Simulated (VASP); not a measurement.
The system is LiC.

```
CELL_PARAMETERS angstrom
-1.81431 2.41519 2.68485
1.81431 -2.41519 2.68485
1.81431 2.41519 -2.68485
ATOMIC_POSITIONS crystal
Li 0.73804 0.23804 0.50000
Li 0.26196 0.76196 0.50000
C 0.13020 0.00000 0.13020
C 0.86980 0.00000 0.86980
```

| Property | Result |
| --- | --- |
| Program | VASP 6.6.1 |
| Task | relaxation of cell and atoms |
| Functional | LDA |
| Potentials or basis | VASP PAW LDA potentials, release 64 (Li_sv, C) |
| Cutoff | 600 eV |
| k mesh | 8 × 8 × 8 |
| Occupations | gaussian, width 0.02 eV |
| Spin | no spin polarisation |

At the start: pressure -4.2 GPa; volume 11.76 Å³/atom.

Problem. How do energy, volume and symmetry change on relaxing?

Solution. Over 49 steps the energy falls by 13.1 meV/atom and the volume is 10.72 Å³/atom (-8.9 %); space group Immm (No. 71, to 0.05 Å).

Step by step:
```tsv
step	energy change (eV)	largest force (eV/Å)	pressure (GPa)	volume (Å³)
1	0.0000	0.3697	-4.16	47.06
3	-0.0089	0.7046	-2.36	46.55
5	-0.0493	0.1459	-0.32	43.26
7	-0.0493	0.3921	0.83	42.84
9	-0.0509	0.0462	0.29	42.86
11	-0.0517	0.0647	0.30	42.59
13	-0.0519	0.0907	0.47	42.61
15	-0.0521	0.0391	0.26	42.68
17	-0.0522	0.0127	0.16	42.71
19	-0.0522	0.0257	0.10	42.73
21	-0.0522	0.0526	0.05	42.75
23	-0.0522	0.0373	0.06	42.76
25	-0.0522	0.0210	0.15	42.82
27	-0.0522	0.0047	0.09	42.79
29	-0.0522	0.0002	0.12	42.80
31	-0.0523	0.0009	0.11	42.80
33	-0.0523	0.0329	-0.01	42.86
35	-0.0523	0.0101	0.03	42.85
37	-0.0523	0.0078	0.01	42.87
39	-0.0523	0.0043	0.02	42.86
41	-0.0523	0.0032	0.03	42.86
43	-0.0523	0.0072	0.01	42.87
45	-0.0523	0.0229	-0.08	42.90
47	-0.0523	0.0151	-0.04	42.88
49	-0.0523	0.0034	-0.01	42.89
```

Final structure:
```xyz
4
Lattice="-1.7474 2.3678 2.5913 1.7474 -2.3678 2.5913 1.7474 2.3678 -2.5913" Properties=species:S:1:pos:R:3 pbc="T T T"
Li    0.0000    2.3678    1.2377
Li    1.7474    0.0000    1.3536
C     0.0000    0.6248    0.0000
C     0.0000    4.1107    0.0000
```

Time and hardware: the LDA cell relaxation behind this (4 atoms in its input) took 7.4 min (wall time) on one MPI rank of AMD EPYC 9R45 (Zen 5). The command was `mpirun -np 1 vasp_std > vasp.out`. The host was shared, so the time is rough.
